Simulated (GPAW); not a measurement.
# GaAs (F-43m) in GPAW: further runs

Aim: see how the results for GaAs move with the level of theory and the settings. Levels: RPBE+D4, revPBE+D3(BJ), revPBE+D4, BLYP+D3(BJ). Tasks: relaxation of cell and atoms.

Program: GPAW 26.7.0. These are calculated values, not measurements. Logs are shortened: lines on timing, memory, paths and dates and some standing lists are left out, and cuts for length are marked. The log counts tension as positive stress, the text compression.

## 1. The crystal as given

It takes space group F-43m (No. 216, cubic). Conventional cell: a = 5.654 Å, b = 5.654 Å, c = 5.654 Å, α = 90.00°, β = 90.00°, γ = 90.00°. As (site symmetry -43m) is surrounded by 4 Ga at 2.45 Å. Ga (site symmetry -43m) is surrounded by 4 As at 2.45 Å.

## 2. Relaxation of cell and atoms, RPBE+D4

run.py

```python
from ase import Atoms
from ase.calculators.mixing import SumCalculator
from ase.filters import FrechetCellFilter
from ase.io import write
from ase.optimize import BFGS
from dftd4.ase import DFTD4
from gpaw import GPAW, PW

atoms = Atoms(['As', 'Ga'],
              cell=[[0.0, 2.82685, 2.82685],
                    [2.82685, 0.0, 2.82685],
                    [2.82685, 2.82685, 0.0]],
              scaled_positions=[[0.75, 0.75, 0.75],
                                [0.0, 0.0, 0.0]],
              pbc=True)

calc = GPAW(mode=PW(600),
            xc='RPBE',
            kpts={'size': (8, 8, 8), 'gamma': True},
            occupations={'name': 'fermi-dirac', 'width': 0.05},
            nbands=11,
            convergence={'density': 1e-05, 'forces': 0.0001},
            maxiter=150,
            txt='gpaw.txt')
atoms.calc = SumCalculator([calc, DFTD4(method='rpbe')])
opt = BFGS(FrechetCellFilter(atoms), trajectory='relax.traj', logfile='-')
done = opt.run(fmax=0.01, steps=60)
calc.write('gs.gpw')
write('result.traj', atoms)
print('Converged:', done)
print('Cell:', atoms.cell.cellpar().round(4))
print('Volume:', round(atoms.get_volume(), 4))
print(atoms.get_scaled_positions().round(5))
```

Potentials or basis: the program's PAW data sets (release 1.2.1) made for this functional, pw.

The run is started by

```
> OMP_NUM_THREADS=1 python run.py
```

gpaw.txt:

```text
__  _  _
 | _ |_)|_||  |
 |__||  | ||/\| - 26.7.0

Input parameters:
  mode=PW(ecut=600.0),
  convergence={'density': 1e-05, 'forces': 0.0001},
  kpts=MonkhorstPack(size=(8, 8, 8), gamma=True),
  maxiter=150,
  nbands=11,
  occupations=Occupations(name='fermi-dirac', width=0.05),
  xc=XC(name='RPBE')

Diagonalizing LCAO Hamiltonian
Converting LCAO to pw mode

                    As

       Ga

Atoms  # Å, Bohr magnetons
|   | symbol |        x |        y |        z |    initial magnetic moments |
|---|--------|----------|----------|----------|-----------------------------|
| 0 |     As | 4.240275 | 4.240275 | 4.240275 | ( 0.0000,  0.0000,  0.0000) |
| 1 |     Ga | 0.000000 | 0.000000 | 0.000000 | ( 0.0000,  0.0000,  0.0000) |

Unit cell  # Å
| periodic |        x |        y |        z |  lengths |    angles |
|----------|----------|----------|----------|----------|-----------|
|      yes | 0.000000 | 2.826850 | 2.826850 | 3.997770 | 60.000000 |
|      yes | 2.826850 | 0.000000 | 2.826850 | 3.997770 | 60.000000 |
|      yes | 2.826850 | 2.826850 | 0.000000 | 3.997770 | 60.000000 |

Number of symmetries: 24
Symmetry operations  # r_c * U_cc + t_c -> r_c
|    | kind |            matrix            |
|----|------|------------------------------|
|  0 |  E   |  1, 0, 0,  0, 1, 0,  0, 0, 1 |
|  1 |  σ   |  1, 0, 0,  0, 0, 1,  0, 1, 0 |
|  2 |  σ   |  1, 0,-1,  0, 1,-1,  0, 0,-1 |
|  3 |  C3  |  1, 0,-1,  0, 0,-1,  0, 1,-1 |
|  4 |  C3  |  1,-1, 0,  0,-1, 1,  0,-1, 0 |
|  5 |  σ   |  1,-1, 0,  0,-1, 0,  0,-1, 1 |
|  6 |  σ   |  0, 1, 0,  1, 0, 0,  0, 0, 1 |
|  7 |  C3  |  0, 1, 0,  0, 0, 1,  1, 0, 0 |
|  8 |  C2  |  0, 1,-1,  1, 0,-1,  0, 0,-1 |
|  9 |  S4  |  0, 1,-1,  0, 0,-1,  1, 0,-1 |
| 10 |  C3  |  0, 0, 1,  1, 0, 0,  0, 1, 0 |
| 11 |  σ   |  0, 0, 1,  0, 1, 0,  1, 0, 0 |
| 12 |  S4  |  0, 0,-1,  1, 0,-1,  0, 1,-1 |
| 13 |  C3  |  0, 0,-1,  0, 1,-1,  1, 0,-1 |
| 14 |  S4  |  0,-1, 1,  1,-1, 0,  0,-1, 0 |
| 15 |  C2  |  0,-1, 1,  0,-1, 0,  1,-1, 0 |
| 16 |  C3  |  0,-1, 0,  1,-1, 0,  0,-1, 1 |
| 17 |  S4  |  0,-1, 0,  0,-1, 1,  1,-1, 0 |
| 18 |  S4  | -1, 1, 0, -1, 0, 1, -1, 0, 0 |
| 19 |  C3  | -1, 1, 0, -1, 0, 0, -1, 0, 1 |
| 20 |  C3  | -1, 0, 1, -1, 1, 0, -1, 0, 0 |
| 21 |  S4  | -1, 0, 1, -1, 0, 0, -1, 1, 0 |
| 22 |  σ   | -1, 0, 0, -1, 1, 0, -1, 0, 1 |
| 23 |  C2  | -1, 0, 0, -1, 0, 1, -1, 1, 0 |

BZ-sampling:
  Number of BZ points: 512
  Number of IBZ points: 29

  Monkhorst-Pack size: [8, 8, 8]
  Monkhorst-Pack shift: [0.0625, 0.0625, 0.0625]

K-points  # in reciprocal-cell coordinates
|     |                                coordinates |     weight |
|-----|--------------------------------------------|------------|
|   0 | (  0.00000000,   0.00000000,   0.00000000) | 0.00195312 |
|   1 | (  0.12500000,   0.12500000,   0.00000000) | 0.01171875 |
|   2 | (  0.12500000,   0.12500000,   0.12500000) | 0.01562500 |
|   3 | (  0.25000000,   0.12500000,   0.12500000) | 0.02343750 |
|   4 | (  0.25000000,   0.25000000,   0.00000000) | 0.01171875 |
|   5 | (  0.25000000,   0.25000000,   0.12500000) | 0.04687500 |
|   6 | (  0.25000000,   0.25000000,   0.25000000) | 0.01562500 |
|   7 | (  0.37500000,   0.25000000,  -0.37500000) | 0.04687500 |
|   8 | (  0.37500000,   0.25000000,   0.12500000) | 0.04687500 |
|   9 | (  0.37500000,   0.25000000,   0.25000000) | 0.04687500 |
| ... |                                            |            |
|  28 | (  0.50000000,   0.50000000,   0.50000000) | 0.00781250 |

Plane wave coefficients: 1540
Cutoff: 600.0 eV

Spin-components: 1 (collinear spins)
Bands:           11
Projectors:      10
Spin-degeneracy: 2
Datatype:        complex128

Parallelization:
  kpt:    1
  domain: 1
  band:   1

Density:
  Valence electrons: 8.0
  Components: 1
  Grid points: [24 24 24]
  Charge: 0.0  # |e|

Potential:
  Grid points: [24 24 24]

species:
  As:
    name:    Arsenic
    Z:       33.0
    valence: 5
    core:    28
    charge:  0.0  # [|e|]
    compensation charges:
      type: gauss
      rc: 0.33  # [Å]
      lmax: 2
    cutoffs:
      filter: 1.87  # [Å]
      core: 2.96  # [Å]
    projectors
    | kind |    occ | energy [eV] | rcut [Å] |
    |------|--------|-------------|----------|
    |   4s |  2.000 |     -14.426 |    1.058 |
    |   4p |  3.000 |      -5.163 |    1.058 |
    |    s |        |      12.785 |    1.058 |
    |    p |        |      22.048 |    1.058 |
    |    d |        |       0.000 |    1.058 |

    Using partial waves for As as LCAO basis

  Ga:
    name:    Gallium
    Z:       31.0
    valence: 3
    core:    28
    charge:  0.0  # [|e|]
    compensation charges:
      type: gauss
      rc: 0.37  # [Å]
      lmax: 2
    cutoffs:
      filter: 2.06  # [Å]
      core: 4.17  # [Å]
    projectors
    | kind |    occ | energy [eV] | rcut [Å] |
    |------|--------|-------------|----------|
    |   4s |  2.000 |      -8.878 |    1.164 |
    |   4p |  1.000 |      -2.543 |    1.164 |
    |    s |        |      18.334 |    1.164 |
    |    p |        |      24.668 |    1.164 |
    |    d |        |       0.000 |    1.164 |

    Using partial waves for Ga as LCAO basis

Reference energy: -114399.796401  # eV

eigensolver:
  PPCG
  Converge bands: occupied
  niter=2

density mixing:
  MSR1-Mixer
  Pratt-step length: 0.05
  Maximum mixing coefficient: 0.75
  Old densities: 10
  SVD Regularization: 0.005
  Good broyden scale: 1.0
  Trust region scale: 1.0
  Backstep threshold: 4.0
  History deletion threshold: 6.0
  Fourier metric: weight=20.0, sigma=0.015

occupation numbers:
  Fermi-Dirac:
    width: 0.0500  # eV

poisson solver:
  ecut: 4800.0  # eV

xc functional:
  name: RPBE with 2 nearest neighbor stencil

convergence criteria:
- Maximum integral of absolute [dens]ity change: 1e-05 electrons / valence electron
- Maximum change in the atomic [forces] across last 2 cycles: 0.0001 eV/Ang OR
Maximum error relative to the maximum force is below inf
- Maximum [total energy] change in last 3 cyles: 0.0005 eV / valence electron
- Maximum integral of absolute [eigenst]ate change: 4e-08 eV^2 / valence electron
maximum number of iterations: 150

SCF iterations
|iter     | |      energy | eigst |  dens |force |
|---------|-|-------------|-------|-------|------|
|iter:   1| |   -7.579782 | -0.65 |       |      |
|iter:   2| |   -7.564799 | -3.03 | -0.89 |      |
|iter:   3| |   -7.514881 | -2.15 | -0.92 |      |
|iter:   4| |   -7.519747 | -3.63 | -1.51 |      |
|iter:   5| |   -7.520515 | -4.46 | -2.02 |      |
|iter:   6| |   -7.520567c| -5.69 | -2.74 |      |
|iter:   7| |   -7.520569c| -7.15 | -3.50 |      |
|iter:   8| |   -7.520569c| -8.20c| -4.15 |      |
|iter:   9| |   -7.520569c| -8.26c| -4.98 |      |
|iter:  10| |   -7.520569c| -8.47c| -5.38c|      |
|iter:  11| |   -7.520569c|-10.05c| -6.45c|-16.16c|

Converged in 11 steps
Energy contributions relative to reference atoms: (reference = -114399.796401)

Energy contributions:
  Kinetic:          27.332499
  Coulomb:         -24.037426
  Zero:              0.011703
  External:          0.000000
  Xc:              -10.827343
  Entropy:          -0.000005
  Spinorbit:         0.000000
  ----------------------------
  Free energy:      -7.520571
  Extrapolated:     -7.520569

dipole moment: (-10.925821, -10.925821, -10.925821)  # |e|*Ang

Fermi level: 5.412
Eigenvalues  # (at kpt = [0.000, 0.000, 0.000])
| band index |      eig [eV] | occ [0-2] |
|------------|---------------|-----------|
|          0 |        -7.630 |     2.000 |
|          1 |         5.029 |     1.999 |
|          2 |         5.029 |     1.999 |
|          3 |         5.029 |     1.999 |
|          4 |         5.738 |     0.003 |
|          5 |         8.828 |     0.000 |
|          6 |         8.828 |     0.000 |
|          7 |         8.828 |     0.000 |
|          8 |        12.899 |     0.000 |
|          9 |        15.087 |     0.000 |
|         10 |        15.087 |     0.000 |

Gap: 0.709 eV
Transition (v -> c):
  (s=0, k=0, n=3, [0.00, 0.00, 0.00]) -> (s=0, k=0, n=4, [0.00, 0.00, 0.00])
No difference between direct/indirect transitions

Stress tensor  # eV/Ang^3
|         x |         y |         z |
|-----------|-----------|-----------|
| -0.039480 |  0.000000 |  0.000000 |
|  0.000000 | -0.039480 |  0.000000 |
|  0.000000 |  0.000000 | -0.039480 |

Forces  # eV/Ang
|        x |        y |       z |
|----------|----------|---------|
|  0.00000 | -0.00000 | 0.00000 |  # As   0
| -0.00000 | -0.00000 | 0.00000 |  # Ga   1

# Writing to gs.gpw (mode='')
```

It took 13 s on 1 thread of Arm Neoverse V1, shared host; peak memory 0.15 GiB.

Results:

- Free energy: -9.0724 eV
- Pressure after relaxing: 0.0 GPa
- Band gap on the k mesh: 0.71 eV, direct
- Dispersion energy per atom: -0.776 eV

Final structure:
```xyz
2
Lattice="0.0000 2.8268 2.8268 2.8268 0.0000 2.8268 2.8268 2.8268 0.0000" Properties=species:S:1:pos:R:3 pbc="T T T"
As    4.2403    4.2403    4.2403
Ga    0.0000    0.0000    0.0000
```

Caveat: the relaxation stopped at its first step, so nothing moved; the real-space grid changes only in steps as the cell moves. A k mesh can miss the band edges.

## 3. Relaxation of cell and atoms, revPBE+D3(BJ)

run.py

```python
from ase.calculators.mixing import SumCalculator
from ase.filters import FrechetCellFilter
from ase.io import read, write
from ase.optimize import BFGS
from dftd3.ase import DFTD3
from gpaw import GPAW, PW

atoms = read('POSCAR')

calc = GPAW(mode=PW(600),
            xc='revPBE',
            kpts={'size': (8, 8, 8), 'gamma': True},
            occupations={'name': 'fermi-dirac', 'width': 0.05},
            nbands=11,
            convergence={'density': 1e-05, 'forces': 0.0001},
            maxiter=150,
            txt='gpaw.txt')
atoms.calc = SumCalculator([calc, DFTD3(method='revpbe', damping='d3bj')])
opt = BFGS(FrechetCellFilter(atoms), trajectory='relax.traj', logfile='-')
done = opt.run(fmax=0.02, steps=40)
calc.write('gs.gpw')
write('result.traj', atoms)
print('Converged:', done)
print('Cell:', atoms.cell.cellpar().round(4))
print('Volume:', round(atoms.get_volume(), 4))
print(atoms.get_scaled_positions().round(5))
```

POSCAR

```
GaAs
1.0
    0.0000000000      2.8268500000      2.8268500000
    2.8268500000      0.0000000000      2.8268500000
    2.8268500000      2.8268500000      0.0000000000
As Ga
1 1
Direct
    0.7500000000      0.7500000000      0.7500000000
    0.0000000000      0.0000000000      0.0000000000
```

Potentials or basis: the program's PAW data sets (release 1.2.1) made for this functional, pw.

The run is started by

```
> OMP_NUM_THREADS=1 python run.py
```

It took 29 s on 1 thread of Arm Neoverse V1, shared host; peak memory 0.18 GiB.

Results (log left out):

| Quantity | Value |
| --- | --- |
| Free energy | -8.8774 eV |
| Relaxed volume | 22.87 Å³/atom |
| Relaxed cell | a = 4.014 Å, b = 4.014 Å, c = 4.014 Å, α = 60.00°, β = 60.00°, γ = 60.00° |
| Space group after relaxing (to 0.05 Å) | F-43m (No. 216) |
| Energy gained by relaxing | 0.8 meV/atom |
| Ionic steps | 3 |
| Pressure after relaxing | 0.0 GPa |
| Band gap on the k mesh | 0.58 eV, direct |
| Dispersion energy per atom | -0.614 eV |

Step by step:
| step | energy change (eV) | largest force (eV/Å) | pressure (GPa) | volume (Å³) |
| --- | --- | --- | --- | --- |
| 1 | 0.0000 | 0.0000 | 0.94 | 45.18 |
| 2 | -0.0007 | 0.0000 | 0.72 | 45.31 |
| 3 | -0.0017 | 0.0000 | 0.01 | 45.75 |

Final structure:
```yaml
crystal:
  lattice:
    - [0.00000, 2.83863, 2.83863]
    - [2.83863, 0.00000, 2.83863]
    - [2.83863, 2.83863, 0.00000]
  atoms:
    - { symbol: As, position: [0.75000, 0.75000, 0.75000] }
    - { symbol: Ga, position: [0.00000, 0.00000, 0.00000] }
```

Levels at points of the mesh, in eV from the valence-band top:
| k point | band 1 | band 2 | band 3 | band 4 | band 5 | band 6 | band 7 |
| --- | --- | --- | --- | --- | --- | --- | --- |
| (0.00, 0.00, 0.00) | -12.58 | 0.00 | 0.00 | 0.00 | 0.58 | 3.79 | 3.79 |
| (0.50, 0.50, 0.00) | -10.28 | -6.70 | -2.61 | -2.61 | 1.57 | 1.74 | 10.16 |
| (0.50, 0.50, 0.50) | -10.98 | -6.51 | -1.11 | -1.11 | 1.08 | 4.69 | 4.69 |

Caveat: the real-space grid changes only in steps as the cell moves. As with any semilocal functional, this revPBE gap is likely too small.

## 4. Relaxation of cell and atoms, revPBE+D4

run.py

```python
from ase import Atoms
from ase.calculators.mixing import SumCalculator
from ase.filters import FrechetCellFilter
from ase.io import write
from ase.optimize import BFGS
from dftd4.ase import DFTD4
from gpaw import GPAW, PW

atoms = Atoms(['As', 'Ga'],
              cell=[[0.0, 2.82685, 2.82685],
                    [2.82685, 0.0, 2.82685],
                    [2.82685, 2.82685, 0.0]],
              scaled_positions=[[0.75, 0.75, 0.75],
                                [0.0, 0.0, 0.0]],
              pbc=True)

calc = GPAW(mode=PW(600),
            xc='revPBE',
            kpts={'size': (8, 8, 8), 'gamma': True},
            occupations={'name': 'fermi-dirac', 'width': 0.05},
            nbands=11,
            convergence={'density': 1e-05, 'forces': 0.0001},
            maxiter=150,
            txt='gpaw.txt')
atoms.calc = SumCalculator([calc, DFTD4(method='revpbe')])
opt = BFGS(FrechetCellFilter(atoms), trajectory='relax.traj', logfile='-')
done = opt.run(fmax=0.02, steps=100)
calc.write('gs.gpw')
write('result.traj', atoms)
print('Converged:', done)
print('Cell:', atoms.cell.cellpar().round(4))
print('Volume:', round(atoms.get_volume(), 4))
print(atoms.get_scaled_positions().round(5))
```

The run is started by

```
> OMP_NUM_THREADS=1 python run.py
```

Run time: 54 s. Hardware: 1 thread of Arm Neoverse V1, shared host; peak memory 0.21 GiB.

It converged, with:

```
Free energy                            : -9.0135 eV
Relaxed volume                         : 22.73 Å³/atom
Relaxed cell                           : a = 4.006 Å, b = 4.006 Å, c = 4.006 Å, α = 60.00°, β = 60.00°, γ = 60.00°
Space group after relaxing (to 0.05 Å) : F-43m (No. 216)
Energy gained by relaxing              : 0.2 meV/atom
Ionic steps                            : 3
Pressure after relaxing                : 0.0 GPa
Band gap on the k mesh                 : 0.63 eV, direct
Dispersion energy per atom             : -0.686 eV
```

Step by step:
```csv
step,energy change (eV),largest force (eV/Å),pressure (GPa),volume (Å³)
1,0.0000,0.0000,0.45,45.18
2,-0.0002,0.0000,0.35,45.24
3,-0.0004,0.0000,0.00,45.45
```

Final structure:
```
CELL_PARAMETERS angstrom
0.00000 2.83253 2.83253
2.83253 0.00000 2.83253
2.83253 2.83253 0.00000
ATOMIC_POSITIONS crystal
As 0.75000 0.75000 0.75000
Ga 0.00000 0.00000 0.00000
```

Levels at points of the mesh, in eV from the valence-band top:
```tsv
k point	band 1	band 2	band 3	band 4	band 5	band 6	band 7
(0.00, 0.00, 0.00)	-12.63	0.00	0.00	0.00	0.63	3.79	3.79
(0.50, 0.00, 0.00)	-11.01	-6.54	-1.12	-1.12	1.10	4.69	4.69
(0.50, 0.50, 0.00)	-10.30	-6.73	-2.64	-2.64	1.56	1.74	10.21
(0.50, 0.50, 0.50)	-11.01	-6.54	-1.12	-1.12	1.10	4.69	4.69
```

Caveat: the real-space grid changes only in steps as the cell moves. Zero-point motion and thermal expansion aren't in these numbers.

## 5. Relaxation of cell and atoms, BLYP+D3(BJ)

run.py

```python
from ase.calculators.mixing import SumCalculator
from ase.filters import FrechetCellFilter
from ase.io import read, write
from ase.optimize import BFGS
from dftd3.ase import DFTD3
from gpaw import GPAW, PW, setup_paths

setup_paths.insert(0, '.')

atoms = read('POSCAR')

calc = GPAW(mode=PW(600),
            xc='BLYP',
            kpts={'size': (8, 8, 8), 'gamma': True},
            occupations={'name': 'fermi-dirac', 'width': 0.05},
            nbands=11,
            convergence={'density': 1e-05, 'forces': 0.0001},
            eigensolver='davidson',
            maxiter=150,
            txt='gpaw.txt')
atoms.calc = SumCalculator([calc, DFTD3(method='blyp', damping='d3bj')])
opt = BFGS(FrechetCellFilter(atoms), trajectory='relax.traj', logfile='-')
done = opt.run(fmax=0.01, steps=100)
calc.write('gs.gpw')
write('result.traj', atoms)
print('Converged:', done)
print('Cell:', atoms.cell.cellpar().round(4))
print('Volume:', round(atoms.get_volume(), 4))
print(atoms.get_scaled_positions().round(5))
```

POSCAR is that of step 3.

Potentials or basis: PAW data sets generated in the run's folder for this functional, pw.

The run is started by

```
> gpaw-setup -f BLYP As Ga
> OMP_NUM_THREADS=1 python run.py
```

Wall time 31 s (1 thread of Arm Neoverse V1, shared host); peak memory 0.18 GiB.

Results (log left out):

```yaml
Free_energy: -8.3461 eV
Relaxed_volume: 23.16 Å³/atom
Relaxed_cell: a = 4.031 Å, b = 4.031 Å, c = 4.031 Å, α = 60.00°, β = 60.00°, γ = 60.00°
Space_group_after_relaxing_to_0.05_Å: F-43m (No. 216)
Energy_gained_by_relaxing: 3.2 meV/atom
Ionic_steps: 3
Pressure_after_relaxing: 0.1 GPa
Band_gap_on_the_k_mesh: 0.24 eV, direct
Dispersion_energy_per_atom: -0.725 eV
```

The path:
| step | energy change (eV) | largest force (eV/Å) | pressure (GPa) | volume (Å³) |
| --- | --- | --- | --- | --- |
| 1 | 0.0000 | 0.0000 | 1.83 | 45.18 |
| 2 | -0.0025 | 0.0000 | 1.42 | 45.43 |
| 3 | -0.0065 | 0.0000 | 0.05 | 46.32 |

Final structure:
```xyz
2
Lattice="0.0000 2.8504 2.8504 2.8504 0.0000 2.8504 2.8504 2.8504 0.0000" Properties=species:S:1:pos:R:3 pbc="T T T"
As    4.2756    4.2756    4.2756
Ga    0.0000    0.0000    0.0000
```

Levels at points of the mesh, in eV from the valence-band top:
| k point | band 1 | band 2 | band 3 | band 4 | band 5 | band 6 | band 7 |
| --- | --- | --- | --- | --- | --- | --- | --- |
| (0.00, 0.00, 0.00) | -12.55 | 0.00 | 0.00 | 0.00 | 0.24 | 3.80 | 3.80 |
| (0.50, 0.50, 0.00) | -10.33 | -6.70 | -2.54 | -2.54 | 1.69 | 1.77 | 9.95 |
| (0.50, 0.50, 0.50) | -11.01 | -6.46 | -1.09 | -1.09 | 0.95 | 4.74 | 4.74 |

Caveat: the real-space grid changes only in steps as the cell moves. Zero-point motion and thermal expansion aren't in these numbers.

## 6. Overview

| level | potentials or basis | fmax | max steps | eigensolver | gap on the mesh (eV) | pressure (GPa) | relaxed volume (Å³/atom) |
| --- | --- | --- | --- | --- | --- | --- | --- |
| RPBE+D4 | the program's PAW data sets (release 1.2.1) made for this functional, pw | 0.01 eV/Å | 60 | - | 0.71 | 0.0 | - |
| revPBE+D3(BJ) | the program's PAW data sets (release 1.2.1) made for this functional, pw | 0.02 eV/Å | 40 | - | 0.58 | 0.0 | 22.87 |
| revPBE+D4 | the program's PAW data sets (release 1.2.1) made for this functional, pw | 0.02 eV/Å | 100 | - | 0.63 | 0.0 | 22.73 |
| BLYP+D3(BJ) | PAW data sets generated in the run's folder for this functional, pw | 0.01 eV/Å | 100 | davidson | 0.24 | 0.1 | 23.16 |

Alike in all rows: task relaxation of cell and atoms; no spin polarisation; cell relaxed; k mesh 8 × 8 × 8; cutoff (eV) 600; smearing fermi-dirac 0.05 eV.

Caveats: the real-space grid changes only in steps as the cell moves; the relaxation stopped at its first step, so nothing moved (some runs).

Total energies depend on the potentials used, so only differences within one code and one set of settings carry meaning.
